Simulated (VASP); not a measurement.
# Li2Se (Fm-3m) in VASP: notebook

Aim: see how the results for Li2Se move with the level of theory and the settings. Levels: SCAN, rSCAN, PBEsol, PBE0, AM05. Tasks: band structure, Born charges and dielectric tensor.

Everything below comes from runs of VASP 6.6.1. Logs are shortened: lines on timing, memory, paths and dates and some standing lists are left out, and cuts for length are marked.

### Step 1. Starting point

The structure is cubic, space group Fm-3m (No. 225). The conventional cell has a = 6.005 Å, b = 6.005 Å, c = 6.005 Å, α = 90.00°, β = 90.00°, γ = 90.00°. Around Se (site symmetry m-3m) lie 8 Li at 2.60 Å. Li (site symmetry -43m) is surrounded by 4 Se at 2.60 Å.

### Step 2. Band structure, SCAN, spin-orbit coupling, no magnetisation

The input, INCAR:

```
ALGO = Normal ; EDIFF = 1E-7
ENCUT = 520 ; GGA_COMPAT = F
ISIF = 2 ; ISMEAR = -1
LASPH = T ; LCHARG = F
LMIXTAU = T ; LNONCOLLINEAR = T
LORBIT = 11 ; LREAL = F
LSORBIT = T ; LWAVE = F
MAGMOM = 0 0 0 0 0 0 0 0 0 ; METAGGA = SCAN
NELM = 100 ; PREC = Accurate
SIGMA = 0.05
```

The input, KPOINTS:

```
k-points
0
Gamma
  6 6 6
```

The input, POSCAR:

```
Li2Se
1.0
    0.0000000000      3.0025000000      3.0025000000
    3.0025000000      0.0000000000      3.0025000000
    3.0025000000      3.0025000000      0.0000000000
Se Li
1 2
Direct
    0.0000000000      0.0000000000      0.0000000000
    0.7500000000      0.7500000000      0.7500000000
    0.2500000000      0.2500000000      0.2500000000
```

The input, KPOINTS_OPT:

```
path GXWKGLUWLK,UX
10
line-mode
reciprocal
 0.0000000000  0.0000000000  0.0000000000  G
 0.5000000000  0.0000000000  0.5000000000  X

 0.5000000000  0.0000000000  0.5000000000  X
 0.5000000000  0.2500000000  0.7500000000  W

 0.5000000000  0.2500000000  0.7500000000  W
 0.3750000000  0.3750000000  0.7500000000  K

 0.3750000000  0.3750000000  0.7500000000  K
 0.0000000000  0.0000000000  0.0000000000  G

 0.0000000000  0.0000000000  0.0000000000  G
 0.5000000000  0.5000000000  0.5000000000  L

 0.5000000000  0.5000000000  0.5000000000  L
 0.6250000000  0.2500000000  0.6250000000  U

 0.6250000000  0.2500000000  0.6250000000  U
 0.5000000000  0.2500000000  0.7500000000  W

 0.5000000000  0.2500000000  0.7500000000  W
 0.5000000000  0.5000000000  0.5000000000  L

 0.5000000000  0.5000000000  0.5000000000  L
 0.3750000000  0.3750000000  0.7500000000  K

 0.6250000000  0.2500000000  0.6250000000  U
 0.5000000000  0.0000000000  0.5000000000  X
```

Potentials or basis: VASP PAW PBE potentials, release 64 (Se, Li_sv).

Launch:

```bash
> cat potpaw_PBE.64/Se/POTCAR potpaw_PBE.64/Li_sv/POTCAR > POTCAR
> mpirun -np 1 vasp_ncl > vasp.out
```

OUTCAR:

```text
EDIFF = 1E-7
   ENCUT = 520
   ISIF = 2
   ISMEAR = -1
   LASPH = T
   LNONCOLLINEAR = T
   LORBIT = 11
   LREAL = F
   LSORBIT = T
   METAGGA = SCAN
   NELM = 100
   PREC = Accurate

 ion  position               nearest neighbor table
   1  0.000  0.000  0.000-   2 2.60   3 2.60   2 2.60   2 2.60   2 2.60   3 2.60   3 2.60   3 2.60

   2  0.750  0.750  0.750-   1 2.60   1 2.60   1 2.60   1 2.60
   3  0.250  0.250  0.250-   1 2.60   1 2.60   1 2.60   1 2.60

  LATTYP: Found a face centered cubic cell.
 ALAT       =     6.0050000000

  Lattice vectors:

 A1 = (   0.0000000000,   3.0025000000,   3.0025000000)
 A2 = (   3.0025000000,   0.0000000000,   3.0025000000)
 A3 = (   3.0025000000,   3.0025000000,   0.0000000000)

Analysis of symmetry for initial positions (statically):
=====================================================================
 Subroutine PRICEL returns:
 Original cell was already a primitive cell.

 Routine SETGRP: Setting up the symmetry group for a
 face centered cubic supercell.

 Subroutine GETGRP returns: Found 48 space group operations
 (whereof 48 operations were pure point group operations)
 out of a pool of 48 trial point group operations.

The static configuration has the point symmetry O_h .

Analysis of symmetry for dynamics (positions and initial velocities):
=====================================================================
 Subroutine PRICEL returns:
 Original cell was already a primitive cell.

 Routine SETGRP: Setting up the symmetry group for a
 face centered cubic supercell.

 Subroutine GETGRP returns: Found 48 space group operations
 (whereof 48 operations were pure point group operations)
 out of a pool of 48 trial point group operations.

The dynamic configuration has the point symmetry O_h .

Analysis of structural, dynamic, and magnetic symmetry:
=====================================================================
 Subroutine PRICEL returns:
 Original cell was already a primitive cell.

[... 530 lines left out ...]
  FORCE on cell =-STRESS in cart. coord.  units (eV):
  Direction    XX          YY          ZZ          XY          YZ          ZX
  --------------------------------------------------------------------------------------
  -------------------------------------------------------------------------------------
  Total       -0.2523144     -0.2523144     -0.2523144     -0.0000000     -0.0000000      0.0000000
  in kB       -7.4674703     -7.4674703     -7.4674703     -0.0000000     -0.0000000      0.0000000
  external PRESSURE =      -7.4674703 kB  Pullay stress =       0.0000000 kB

 VOLUME and BASIS-vectors are now :
 -----------------------------------------------------------------------------
  energy-cutoff  :      520.00
  volume of cell :       54.14
      direct lattice vectors                 reciprocal lattice vectors
     0.000000000  3.002500000  3.002500000    -0.166527893  0.166527893  0.166527893
     3.002500000  0.000000000  3.002500000     0.166527893 -0.166527893  0.166527893
     3.002500000  3.002500000  0.000000000     0.166527893  0.166527893 -0.166527893

 POSITION                                       TOTAL-FORCE (eV/Angst)
 -----------------------------------------------------------------------------------
      0.00000      0.00000      0.00000        -0.000000     -0.000000     -0.000000
      4.50375      4.50375      4.50375        -0.000000     -0.000000     -0.000000
      1.50125      1.50125      1.50125         0.000000      0.000000      0.000000
 -----------------------------------------------------------------------------------
    total drift:                               -0.000000     -0.000000     -0.000000

  FREE ENERGIE OF THE ION-ELECTRON SYSTEM (eV)
  ---------------------------------------------------
  free  energy   TOTEN  =       -29.1977335155 eV

  energy  without entropy=      -29.1977335154  energy(sigma->0) =      -29.19773352

 Spin-Orbit-Coupling matrix elements

 Ion:    1  E_soc:     -0.0327084
 l=   1
     0.0000000    -0.0054508    -0.0054508
    -0.0054508     0.0000000    -0.0054508
    -0.0054508    -0.0054508     0.0000000
 l=   2
     0.0000000     0.0000001     0.0000000     0.0000001    -0.0000006
     0.0000001     0.0000000    -0.0000005     0.0000001    -0.0000002
     0.0000000    -0.0000005     0.0000000    -0.0000005     0.0000000
     0.0000001     0.0000001    -0.0000005     0.0000000    -0.0000002
    -0.0000006    -0.0000002     0.0000000    -0.0000002     0.0000000
 l=   3
     0.0000000     0.0000000     0.0000000     0.0000000     0.0000000     0.0000000     0.0000000
     0.0000000     0.0000000     0.0000000     0.0000000     0.0000000     0.0000000     0.0000000
     0.0000000     0.0000000     0.0000000     0.0000000     0.0000000     0.0000000     0.0000000
     0.0000000     0.0000000     0.0000000     0.0000000     0.0000000     0.0000000     0.0000000
[... 29 lines left out ...]
 l=   2
     0.0000000     0.0000000     0.0000000     0.0000000     0.0000000
     0.0000000     0.0000000     0.0000000     0.0000000     0.0000000
     0.0000000     0.0000000     0.0000000     0.0000000     0.0000000
     0.0000000     0.0000000     0.0000000     0.0000000     0.0000000
     0.0000000     0.0000000     0.0000000     0.0000000     0.0000000
 l=   3
     0.0000000     0.0000000     0.0000000     0.0000000     0.0000000     0.0000000     0.0000000
     0.0000000     0.0000000     0.0000000     0.0000000     0.0000000     0.0000000     0.0000000
     0.0000000     0.0000000     0.0000000     0.0000000     0.0000000     0.0000000     0.0000000
     0.0000000     0.0000000     0.0000000     0.0000000     0.0000000     0.0000000     0.0000000
     0.0000000     0.0000000     0.0000000     0.0000000     0.0000000     0.0000000     0.0000000
     0.0000000     0.0000000     0.0000000     0.0000000     0.0000000     0.0000000     0.0000000
     0.0000000     0.0000000     0.0000000     0.0000000     0.0000000     0.0000000     0.0000000

 total charge

# of ion       s       p       d       tot
------------------------------------------
    1        1.415   2.554   0.004   3.973
    2        2.014   0.017   0.000   2.031
    3        2.014   0.017   0.000   2.031
--------------------------------------------------
tot          5.443   2.588   0.004   8.034

 magnetization (x)

# of ion       s       p       d       tot
------------------------------------------
    1        0.000   0.000   0.000   0.000
    2       -0.000   0.000   0.000  -0.000
    3       -0.000   0.000   0.000  -0.000
--------------------------------------------------
tot         -0.000   0.000   0.000  -0.000

 magnetization (y)

# of ion       s       p       d       tot
------------------------------------------
    1        0.000   0.000   0.000   0.000
    2       -0.000   0.000   0.000  -0.000
    3       -0.000   0.000   0.000  -0.000
--------------------------------------------------
tot         -0.000   0.000   0.000  -0.000

 magnetization (z)

# of ion       s       p       d       tot
------------------------------------------
    1        0.000  -0.000   0.000   0.000
    2       -0.000   0.000   0.000  -0.000
    3       -0.000   0.000   0.000  -0.000
--------------------------------------------------
tot         -0.000   0.000   0.000  -0.000
```

OSZICAR:

```text
N       E                     dE             d eps       ncg     rms          rms(c)
DAV:   1     0.456134897838E+02    0.45613E+02   -0.54483E+03   640   0.122E+03
DAV:   2    -0.199744865611E+02   -0.65588E+02   -0.62911E+02   760   0.274E+02
DAV:   3    -0.302507946010E+02   -0.10276E+02   -0.10215E+02  1152   0.683E+01
DAV:   4    -0.308932291701E+02   -0.64243E+00   -0.63829E+00   928   0.225E+01
DAV:   5    -0.309500318197E+02   -0.56803E-01   -0.56795E-01   988   0.473E+00    0.271E+00
DAV:   6    -0.291593837678E+02    0.17906E+01   -0.59364E-01   836   0.618E+00    0.214E+00
DAV:   7    -0.286628520631E+02    0.49653E+00   -0.21411E-01   676   0.525E+00    0.617E-01
DAV:   8    -0.293321964140E+02   -0.66934E+00   -0.41109E-01   692   0.490E+00    0.592E-01
DAV:   9    -0.294118403999E+02   -0.79644E-01   -0.31432E-02   728   0.216E+00    0.426E-01
DAV:  10    -0.289587414863E+02    0.45310E+00   -0.17032E-01   656   0.418E+00    0.248E-01
[... 81 further cycles ...]
DAV:  10    -0.334067137922E+04   -0.50841E-08      772
       N       E                     dE             ncg
DAV:   1     0.412224026999E+04   -0.20994E+04      160
DAV:   2     0.386367380547E+04   -0.25857E+03      180
DAV:   3     0.382289489961E+04   -0.40779E+02      320
DAV:   4     0.382129388048E+04   -0.16010E+01      232
DAV:   5     0.382119936339E+04   -0.94517E-01      228
DAV:   6     0.382119859860E+04   -0.76480E-03      236
DAV:   7     0.382119857304E+04   -0.25557E-04      264
DAV:   8     0.382119857280E+04   -0.23602E-06      220
DAV:   9     0.382119857280E+04   -0.71827E-08      192
```

stdout:

```text
POSCAR found type information on POSCAR SeLi
 POSCAR found :  2 types and       3 ions
 scaLAPACK will be used
 -----------------------------------------------------------------------------
|                                                                             |
|                                                                             |
|     You enforced a specific xc type in the INCAR file but a different       |
|     I HOPE YOU KNOW WHAT YOU ARE DOING!                                     |
|                                                                             |
 -----------------------------------------------------------------------------

 LDA part: xc-table for (None), standard interpolation
 POSCAR, INCAR and KPOINTS ok, starting setup
 FFT: planning ... GRIDC
 FFT: planning ... GRID_SOFT
 FFT: planning ... GRID
 WAVECAR not read
 entering main loop
 Start KPOINTS_OPT (optional k-point list driver)
k-point batch [1-16\100]
k-point batch [17-32\100]
k-point batch [33-48\100]
k-point batch [49-64\100]
k-point batch [65-80\100]
k-point batch [81-96\100]
k-point batch [97-100\100]
```

It took 17 min on 1 thread of Intel Xeon Platinum 8259CL at 2.50GHz (Skylake/Cascade Lake), shared host; peak memory 0.39 GiB.

What came out:

* Free energy: -29.1977 eV
* Valence electrons inside the program's atomic spheres: Se 3.97; Li 2.03

Caveat: the cutoff is under 1.25 times the usual one of these potentials, so pressure, stress and relaxed cells hold a basis-set (Pulay) error; the PAW data sets were made with another functional, which shifts forces and pressure a little.

### Step 3. Band structure, rSCAN

The input, INCAR:

```
SYSTEM = Li2Se
ALGO = Normal ; EDIFF = 1E-6
ENCUT = 520 ; ISIF = 2
ISMEAR = -1 ; LASPH = .True.
LCHARG = .False. ; LMIXTAU = .True.
LREAL = .False. ; LWAVE = .False.
METAGGA = RSCAN ; NBANDS = 13
NELM = 100 ; PREC = Accurate
SIGMA = 0.05
```

The input, KPOINTS:

```
k-points
0
Gamma
  8 8 8
  0 0 0
```

POSCAR is that of step 2.

KPOINTS_OPT, as its differences from that of step 2:

```diff
@@ -1,3 +1,3 @@
 path GXWKGLUWLK,UX
-10
+15
 line-mode
```

Potentials or basis: VASP PAW PBE potentials, release 64 (Se, Li_sv).

Launch:

```bash
> cat potpaw_PBE.64/Se/POTCAR potpaw_PBE.64/Li_sv/POTCAR > POTCAR
> mpirun -np 1 vasp_std > vasp.out
```

Wall time 4.2 min (1 thread of Intel Xeon Platinum 8259CL at 2.50GHz (Skylake/Cascade Lake), shared host); peak memory 0.19 GiB.

The run converged. Its results:

| Quantity | Value |
| --- | --- |
| Free energy | -33.2407 eV |
| Band gap on the k mesh | 3.43 eV, indirect (least direct gap 4.08 eV) |
| Band gap along the path | 3.43 eV, indirect (least direct gap 4.08 eV) |

Levels at the corners of the path, in eV from the valence-band top:
```
point  band 4  band 5  band 6  band 7  band 8  band 9
    Γ    0.00    0.00    0.00    4.08    6.27    6.27
    X   -2.25   -1.44   -1.44    3.43    6.93   11.25
    X   -2.25   -1.44   -1.44    3.43    6.93   11.25
    W   -1.88   -1.88   -1.74    5.59    7.10    8.83
    W   -1.88   -1.88   -1.74    5.59    7.10    8.83
    K   -2.08   -2.04   -1.17    4.60    7.99    9.28
    K   -2.08   -2.04   -1.17    4.60    7.99    9.28
    Γ    0.00    0.00    0.00    4.08    6.27    6.27
    Γ    0.00    0.00    0.00    4.08    6.27    6.27
    L   -2.90   -0.52   -0.52    5.89    6.56    6.56
    L   -2.90   -0.52   -0.52    5.89    6.56    6.56
    U   -2.08   -2.04   -1.17    4.60    7.99    9.28
    U   -2.08   -2.04   -1.17    4.60    7.99    9.28
    W   -1.88   -1.88   -1.74    5.59    7.10    8.83
    W   -1.88   -1.88   -1.74    5.59    7.10    8.83
    L   -2.90   -0.52   -0.52    5.89    6.56    6.56
    L   -2.90   -0.52   -0.52    5.89    6.56    6.56
    K   -2.08   -2.04   -1.17    4.60    7.99    9.28
    U   -2.08   -2.04   -1.17    4.60    7.99    9.28
    X   -2.25   -1.44   -1.44    3.43    6.93   11.25
```

Caveat: the cutoff is under 1.25 times the usual one of these potentials, so pressure, stress and relaxed cells hold a basis-set (Pulay) error; the PAW data sets were made with another functional, which shifts forces and pressure a little.

[end of part 1 of 3]
